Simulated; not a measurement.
CuCl (F-43m)

The calculation used DFT PBE, scalar-relativistic, plane waves, PAW.

Plane waves to 420 eV, a k mesh through Γ of 12×12×12 on the computed 2-atom cell and Gaussian smearing (0.02 eV); no spin polarisation.

The structure is relaxed at this level of theory with its symmetry kept.

The structure is cubic, space group F-43m (No. 216). Conventional cell: a = 5.424 Å, b = 5.424 Å, c = 5.424 Å, α = 90.00°, β = 90.00°, γ = 90.00°. Cu (site symmetry -43m) is surrounded by 4 Cl at 2.35 Å. Around Cl (site symmetry -43m) lie 4 Cu at 2.35 Å.

- Volume per atom: 19.95 Å³
- Formation energy from the elements' standard states (uncorrected): -0.406 eV/atom
- Kohn–Sham band gap: 0.53 eV, direct at Γ
- Löwdin character of the top 1 eV of the valence band: Cu 3d 85 %, Cl 3p 12 %
- Löwdin character of the lowest 1 eV of the conduction band: Cu 4s 67 %, Cl 3s 17 %, Cl 3p 12 %
- Electron masses at the edge by Cartesian direction of the computed cell, whose vectors are (1.918, 1.107, 3.132), (-1.918, 1.107, 3.132), (0.000, -2.215, 3.132) Å (m_e; degenerate bands sorted by energy; no spin-orbit coupling): x: 0.22; y: 0.22; z: 0.22
- Hole masses at the edge by Cartesian direction of the computed cell, whose vectors are (1.918, 1.107, 3.132), (-1.918, 1.107, 3.132), (0.000, -2.215, 3.132) Å (m_e; degenerate bands sorted by energy; no spin-orbit coupling): x: 2.7, 1.0, 0.41; y: 2.1, 1.2, 0.40; z: 3.2, 3.2, 0.32
- Bulk modulus: 49 GPa
- Its pressure derivative: 5.1
- Electronic dielectric constant xx, yy, zz of the computed cell, whose vectors are (1.918, 1.107, 3.132), (-1.918, 1.107, 3.132), (0.000, -2.215, 3.132) Å (independent particles): 5.6, 5.6, 5.6
- Bader charges (e): Cu (1 in the cell) 0.60, Cl (1 in the cell) -0.60

A ferromagnetic start lost its moments in a first run, so spin was left out; other magnetic orders weren't tried.

Run times: 14 of the runs behind this took 5.4 s to 2.9 min of wall time each (median 29 s), on one thread of Arm Neoverse V1 (where recorded). Of these: PBE fixed-volume relaxation (7 runs), 27 to 32 s each; PBE single point, 67 s; PBE cell relaxation, 95 s. Launch command of the longest: `dft run input.yaml --threads 1 --pin off --max-ram 2560MiB --backend cpu --events-out ev --progress --plain --runs-dir out`. This isn't a like-for-like benchmark. Some hosts were shared, so the times are rough. The program was a development build.
